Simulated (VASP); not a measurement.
Crystal: TiAu.

```
Au Ti
1.0
     4.61507    0.00000    0.00000
     0.00000    2.95519    0.00000
     0.00000    0.00000    4.94751
Au Ti
2 2
Direct
  0.75000 0.50000 0.67589
  0.25000 0.50000 0.32411
  0.75000 0.00000 0.17981
  0.25000 0.00000 0.82019
```

The cell is a database's computed one.

* Program: VASP 6.6.1
* Task: single point
* Functional: PBEsol
* Potentials or basis: VASP PAW PBE potentials, release 64 (Au, Ti_sv)
* Cutoff: 520 eV
* k mesh: 6 × 9 × 6
* Occupations: fermi-dirac, width 0.05 eV
* Spin: no spin polarisation

On this cell: pressure -6.1 GPa; largest force 0.332 eV/Å; band gap on the k mesh none (metal or under the smearing width).

The same run follows on a disturbed copy (atoms moved at random, drawn with an rms of 0.05 Å):

```
CELL_PARAMETERS angstrom
4.61507 0.00000 0.00000
0.00000 2.95519 0.00000
0.00000 0.00000 4.94751
ATOMIC_POSITIONS crystal
Au 0.76244 0.50760 0.68148
Au 0.25175 0.50227 0.32603
Ti 0.74362 0.98405 0.18596
Ti 0.25413 0.98724 0.82856
```

**Question.** What changes?

**Answer.** The energy (extrapolated to zero smearing) moves by +5.8 meV/atom; pressure -5.9 GPa; largest force 0.499 eV/Å; band gap on the k mesh none (metal or under the smearing width).

Forces on the atoms (eV/Å):
```
Au  -0.259 -0.193  0.113
Au  -0.041 -0.150  0.033
Ti   0.198  0.180  0.315
Ti   0.102  0.163 -0.461
```

Stress tensor (GPa, compression positive):
```
-4.79  0.11 -0.21
 0.11 -7.93 -0.12
-0.21 -0.12 -4.98
```

Caveats: the PAW data sets were made with another functional, which shifts forces and pressure a little.

Of two timed runs behind this (PBEsol single point; inputs of 4 atoms), the shorter took 64 s of wall time and the longer 2.5 min, on one MPI rank of Intel Xeon 6975P-C (Granite Rapids). Launch command: `mpirun -np 1 vasp_std > vasp.out`. The hosts were shared with other jobs, which can slow a run.
